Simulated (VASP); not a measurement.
# AlP (F-43m) in VASP: single point with PBE

Aim: the single point of AlP with PBE.

Everything below comes from runs of VASP 6.6.1. Logs are shortened: lines on timing, memory, paths and dates and some standing lists are left out, and cuts for length are marked.

**Experimental background.**

From a printed reference work, data compilation, for a bulk crystal of AlP at 4.2 K: band gap 2.505 eV (indirect).

The runs below are set against these values where they give the same quantity.

### Step 1. The cell of the first run

Symmetry: F-43m, No. 216, cubic system. The conventional cell has a = 5.507 Å, b = 5.507 Å, c = 5.507 Å, α = 90.00°, β = 90.00°, γ = 90.00°. Within 3.1 Å of Al (site symmetry -43m) lie 4 P at 2.38 Å. P (site symmetry -43m) has 4 Al at 2.38 Å within 3.1 Å.

### Step 2. Single point, PBE

INCAR

```
SYSTEM = AlP
  PREC = Accurate
  ENCUT = 500
  EDIFF = 1E-6
  ISMEAR = 0
  SIGMA = 0.05
  LREAL = .FALSE.
  LASPH = .TRUE.
  NELM = 120
  ALGO = Normal
  ISIF = 2
  LWAVE = .FALSE.
  LCHARG = .FALSE.
  GGA = PE
  NBANDS = 16
  GGA_COMPAT = .FALSE.
```

KPOINTS

```
regular mesh
0
G
  9 9 8
  0 0 0
```

POSCAR

```
AlP
1.0
    0.0000000000     -2.7532603980     -2.7532603980
   -2.7532603980      0.0000000000     -2.7532603980
    2.7532603980      2.7532603980     -5.5065207960
Al P
2 2
Direct
    0.0000000000      0.0000000000      0.0000000000
    0.5000000000      0.5000000000      0.5000000000
    0.3750000000      0.3750000000      0.8750000000
    0.8750000000      0.8750000000      0.3750000000
```

Potentials or basis: VASP PAW PBE potentials, release 64 (Al, P).

Command:

```sh
> cat potpaw_PBE.64/Al/POTCAR potpaw_PBE.64/P/POTCAR > POTCAR
> mpirun -np 1 vasp_std > vasp.out
```

OUTCAR:

```text
SYSTEM = AlP
   PREC = Accurate
   ENCUT = 500
   EDIFF = 1E-6
   ISMEAR = 0
   LREAL = .FALSE.
   LASPH = .TRUE.
   NELM = 120
   ISIF = 2
   GGA = PE

 ion  position               nearest neighbor table
   1  0.000  0.000  0.000-   3 2.38   4 2.38   3 2.38   3 2.38
   2  0.500  0.500  0.500-   3 2.38   4 2.38   4 2.38   4 2.38
   3  0.375  0.375  0.875-   1 2.38   1 2.38   1 2.38   2 2.38
   4  0.875  0.875  0.375-   2 2.38   2 2.38   1 2.38   2 2.38

  LATTYP: Found a trigonal (rhomboedric) cell.
 ALAT       =     6.7440831041
 COS(alpha) =     0.8333333333

  Lattice vectors:

 A1 = (   2.7532603980,   5.5065207960,  -2.7532603980)
 A2 = (   5.5065207960,   2.7532603980,  -2.7532603980)
 A3 = (   2.7532603980,   2.7532603980,  -5.5065207960)

Analysis of symmetry for initial positions (statically):
=====================================================================
 Subroutine PRICEL returns following result:

  LATTYP: Found a face centered cubic cell.
 ALAT       =     5.5065207960

  Lattice vectors:

 A1 = (   0.0000000000,  -2.7532603980,   2.7532603980)
 A2 = (   2.7532603980,  -2.7532603980,   0.0000000000)
 A3 = (   2.7532603980,   0.0000000000,   2.7532603980)

   2 primitive cells build up your supercell.

 Routine SETGRP: Setting up the symmetry group for a
 trigonal (rhombohedral) supercell.

 Subroutine GETGRP returns: Found  6 space group operations
 (whereof  6 operations were pure point group operations)
 out of a pool of 12 trial point group operations.

The static configuration has the point symmetry C_3v.

Analysis of symmetry for dynamics (positions and initial velocities):
=====================================================================
 Subroutine PRICEL returns following result:

  LATTYP: Found a face centered cubic cell.
 ALAT       =     5.5065207960

  Lattice vectors:

 A1 = (   0.0000000000,  -2.7532603980,   2.7532603980)
 A2 = (   2.7532603980,  -2.7532603980,   0.0000000000)
 A3 = (   2.7532603980,   0.0000000000,   2.7532603980)

   2 primitive cells build up your supercell.

 Routine SETGRP: Setting up the symmetry group for a
 trigonal (rhombohedral) supercell.

 Subroutine GETGRP returns: Found  6 space group operations
 (whereof  6 operations were pure point group operations)
 out of a pool of 12 trial point group operations.

[... 121 lines left out ...]
   NELM   =    120;   NELMIN=  2; NELMDL= -5     # of ELM steps
   EDIFF  = 0.1E-05   stopping-criterion for ELM
   LREAL  =      F    real-space projection
   EDIFFG = 0.1E-04   stopping-criterion for IOM
   NSW    =      0    number of steps for IOM
   IBRION =     -1    ionic relax: 0-MD 1-quasi-New 2-CG
   NFREE  =      0    steps in history (QN), initial steepest desc. (CG)
   ISIF   =      2    stress and relaxation
   ISYM   =      2    0-nonsym 1-usesym 2-fastsym
   POTIM  = 0.5000    time-step for ionic-motion
   TEBEG  =    0.0;   TEEND  =   0.0 temperature during run
   PSTRESS=    0.0 pullay stress
   NELECT =      16.0000    total number of electrons
   NUPDOWN=      -1.0000    fix difference up-down
   EMIN   =  10.00;   EMAX   =-10.00  energy-range for DOS
   EFERMI =   0.00;   METHOD = LEGACY
   ISMEAR =     0;   SIGMA  =   0.05  broadening in eV -4-tet -1-fermi 0-gaus
   EFERMI_NEDOS =   21; number of points for ismear=-14 and -15
   IALGO  =     38    algorithm
   IMIX   =      4    mixing-type and parameters
     AMIX     =   0.40;   BMIX     =  1.00
     AMIX_MAG =   1.60;   BMIX_MAG =  1.00
  volume/ion in A,a.u.               =      20.87       140.84
  Fermi-wavevector in a.u.,A,eV,Ry     =   0.943874  1.783664 12.121415  0.890899
  Thomas-Fermi vector in A             =   2.071624
   LORBIT       =      0    0 simple, 1 ext, 2 COOP (PROOUT), +10 PAW based schemes
   GGA     = PE    functional components
   LHFCALC =     F    Hartree Fock is set to
   AEXX    =    0.0000 exact exchange contribution
   IVDW    =     0    specifies the selected vdW correction
   LEPSILON=     F    determine dielectric tensor
   LRPA    =     F    only Hartree local field effects (RPA)
 non-spin polarized calculation
 Gauss-broadening in eV      SIGMA  =   0.05
  energy-cutoff  :      500.00
  volume of cell :       83.48
 maximum number of plane-waves:      2138
   NGX = 15   NGY = 15   NGZ = 25

 number of electron      16.0000000 magnetization

 Free energy of the ion-electron system (eV)
  ---------------------------------------------------
  ext. energy  EPLUGINS =         0.00000000
  ---------------------------------------------------
  free energy    TOTEN  =       -20.75509649 eV

  energy without entropy =      -20.75509649  energy(sigma->0) =      -20.75509649

 E-fermi :   4.5952     XC(G=0):  -9.1105

 val. band max:        4.3495103030   @ k =   0.0000   0.0000   0.0000
 cond. band min:       6.0501125507   @ k =   0.4444   0.0000   0.5000
 fundamental gap:      1.7006022477
 Fermi energy:         4.5951628394

 k-point     1 :       0.0000    0.0000    0.0000
  band No.  band energies     occupation
      1      -7.0116      2.00000
      2      -5.3949      2.00000
      3      -1.0658      2.00000
      4       3.6011      2.00000
      5       3.6011      2.00000
      6       4.3495      2.00000
[... 433 lines left out ...]
      3      -0.9194      2.00000
      4      -0.8134      2.00000
      5       2.1771      2.00000
      6       2.3281      2.00000
[... 8 lines left out ...]
     15      14.7291      0.00000
     16      14.7600      0.00000

 [... further k-points ...]

------------------------ aborting loop because EDIFF is reached ----------------------------------------

  FORCE on cell =-STRESS in cart. coord.  units (eV):
  Direction    XX          YY          ZZ          XY          YZ          ZX
  --------------------------------------------------------------------------------------
  -------------------------------------------------------------------------------------
  Total       -0.0225656     -0.0225656     -0.0225656     -0.0008652      0.0008652      0.0008652
  in kB       -0.4330683     -0.4330683     -0.4330683     -0.0166039      0.0166039      0.0166039
  external PRESSURE =      -0.4330683 kB  Pullay stress =       0.0000000 kB

 VOLUME and BASIS-vectors are now :
 -----------------------------------------------------------------------------
  energy-cutoff  :      500.00
  volume of cell :       83.48
      direct lattice vectors                 reciprocal lattice vectors
     0.000000000 -2.753260398 -2.753260398     0.090801437 -0.272404310 -0.090801437
    -2.753260398  0.000000000 -2.753260398    -0.272404310  0.090801437 -0.090801437
     2.753260398  2.753260398 -5.506520796     0.090801437  0.090801437 -0.090801437

 POSITION                                       TOTAL-FORCE (eV/Angst)
 -----------------------------------------------------------------------------------
      0.00000      0.00000      0.00000        -0.000064     -0.000064      0.000064
      0.00000      0.00000     -5.50652        -0.000064     -0.000064      0.000064
      1.37663      1.37663     -6.88315         0.000064      0.000064     -0.000064
     -1.37663     -1.37663     -6.88315         0.000064      0.000064     -0.000064
 -----------------------------------------------------------------------------------
    total drift:                               -0.000016     -0.000016      0.000010

  FREE ENERGIE OF THE ION-ELECTRON SYSTEM (eV)
  ---------------------------------------------------
  free  energy   TOTEN  =       -20.7550964947 eV

  energy  without entropy=      -20.7550964947  energy(sigma->0) =      -20.75509649
```

OSZICAR:

```text
N       E                     dE             d eps       ncg     rms          rms(c)
DAV:   1     0.341132917512E+02    0.34113E+02   -0.55474E+03  5920   0.759E+02
DAV:   2    -0.185132099819E+02   -0.52627E+02   -0.47474E+02  8256   0.125E+02
DAV:   3    -0.214014278463E+02   -0.28882E+01   -0.28730E+01  8080   0.288E+01
DAV:   4    -0.214371711400E+02   -0.35743E-01   -0.35737E-01  7424   0.403E+00
DAV:   5    -0.214379869511E+02   -0.81581E-03   -0.81578E-03  8080   0.599E-01    0.624E+00
DAV:   6    -0.208324237084E+02    0.60556E+00   -0.79045E-01  6840   0.400E+00    0.392E+00
DAV:   7    -0.207545251583E+02    0.77899E-01   -0.36349E-01  7848   0.273E+00    0.182E+00
DAV:   8    -0.207552706405E+02   -0.74548E-03   -0.32594E-02  7256   0.930E-01    0.361E-01
DAV:   9    -0.207547158275E+02    0.55481E-03   -0.16428E-03  7624   0.242E-01    0.123E-01
DAV:  10    -0.207551229441E+02   -0.40712E-03   -0.66784E-04  7032   0.140E-01    0.312E-02
DAV:  11    -0.207550941924E+02    0.28752E-04   -0.11334E-04  7952   0.504E-02    0.244E-02
DAV:  12    -0.207550962732E+02   -0.20808E-05   -0.84032E-06  7816   0.163E-02    0.197E-02
DAV:  13    -0.207550964947E+02   -0.22153E-06   -0.49536E-06  7864   0.104E-02
   1 F= -.20755096E+02 E0= -.20755096E+02  d E =-.429326E-14
```

stdout:

```text
POSCAR found type information on POSCAR AlP
 POSCAR found :  2 types and       4 ions
 scaLAPACK will be used
 LDA part: xc-table for (Slater+PW92), standard interpolation
 -----------------------------------------------------------------------------
|                                                                             |
|           W    W    AA    RRRRR   N    N  II  N    N   GGGG   !!!           |
|           W    W   A  A   R    R  NN   N  II  NN   N  G    G  !!!           |
|           W    W  A    A  R    R  N N  N  II  N N  N  G       !!!           |
|           W WW W  AAAAAA  RRRRR   N  N N  II  N  N N  G  GGG   !            |
|           WW  WW  A    A  R   R   N   NN  II  N   NN  G    G                |
|           W    W  A    A  R    R  N    N  II  N    N   GGGG   !!!           |
|                                                                             |
|     Your reciprocal lattice and k-lattice belong to different lattice       |
|     classes:                                                                |
|                                                                             |
|        The reciprocal lattice is rhombohedral (trigonal),                   |
|        whereas your k-lattice is base-centered monoclinic.                  |
|                                                                             |
|     Results are often still useful ...                                      |
|                                                                             |
 -----------------------------------------------------------------------------

 POSCAR, INCAR and KPOINTS ok, starting setup
 FFT: planning ... GRIDC
 FFT: planning ... GRID_SOFT
 FFT: planning ... GRID
 WAVECAR not read
 entering main loop
```

It took 99 s on 1 thread of Intel Xeon Platinum 8559C (Emerald Rapids), shared host; peak memory 0.32 GiB.

What came out:

| Item | Value |
| --- | --- |
| Free energy | -20.7551 eV |
| Pressure | 0.0 GPa |
| Band gap on the k mesh | 1.70 eV |

Levels at points of the mesh, in eV from the valence-band top:
| k point | band 6 | band 7 | band 8 | band 9 | band 10 | band 11 |
| --- | --- | --- | --- | --- | --- | --- |
| (0.00, 0.00, 0.00) | 0.00 | 0.00 | 0.00 | 2.72 | 3.09 | 4.53 |
| (0.00, 0.00, 0.50) | -0.43 | -0.43 | -0.43 | 3.22 | 3.22 | 5.11 |

### Step 3. How close it comes

Step 2. Against the measured gap of AlP, 2.505 eV (indirect; 4.2 K; a printed reference work, data compilation), the calculated 1.70 eV is off by -0.80 eV. The value is that of PBE on a finite k mesh, which can miss the band edges, without temperature or zero-point motion. Semilocal functionals fall short of measured gaps as a rule.
